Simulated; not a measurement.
## NiPt: the effect of functional

NiPt:

```xyz
2
Lattice="2.7279 0.0000 0.0000 0.0000 2.7279 0.0000 0.0000 0.0000 3.6020" Properties=species:S:1:pos:R:3 pbc="T T T"
Pt    0.0000    0.0000    0.0000
Ni    1.3639    1.3639    1.8010
```

The cell comes from a database or a generator and needn't be the stable form of this composition.

The cell isn't the ideal one: volume scaled by 1.02.

Alike in all runs:

| Item | Value |
| --- | --- |
| Program | unnamed code |
| Task | single point |
| Potentials or basis | built-in PAW |
| k mesh | 10 × 10 × 8 |
| Occupations | fermi-dirac, width 0.05 eV |
| Spin | collinear spin, ferromagnetic start |
| Starting moments | [0.0, 1.0] μB |

```csv
functional,cutoff,pressure (GPa),moment (μB)
LDA,420 eV (not typed: the program's choice for these potentials),-15.8,1.05
PBEsol,420 eV (not typed: the program's choice for these potentials),?,?
r2SCAN,500 eV (not typed: the program's choice for these potentials),-4.5,1.39
```

Problem. What does the run with functional PBEsol give?

Solution. Pressure -9.6 GPa; moment 1.12 μB.

Caveats: the PAW data sets come from PBE, with cores solved anew for the run's functional, which leaves a small shift of forces and pressure; the magnetic or orbital state may not be the lowest (some runs).

Wall-clock times with 2 atoms in the input: LDA single point, 14 s; PBEsol single point, 15 s; r2SCAN single point, 35 s. They ran on one thread of Intel Xeon at 2.3 GHz. Launch command: `dft run input.yaml --threads 1 --pin off --max-ram 3584MiB --backend cpu --events-out ev --progress --plain --runs-dir out`. This isn't a like-for-like benchmark. The hosts were shared with other jobs. The program was a development build.
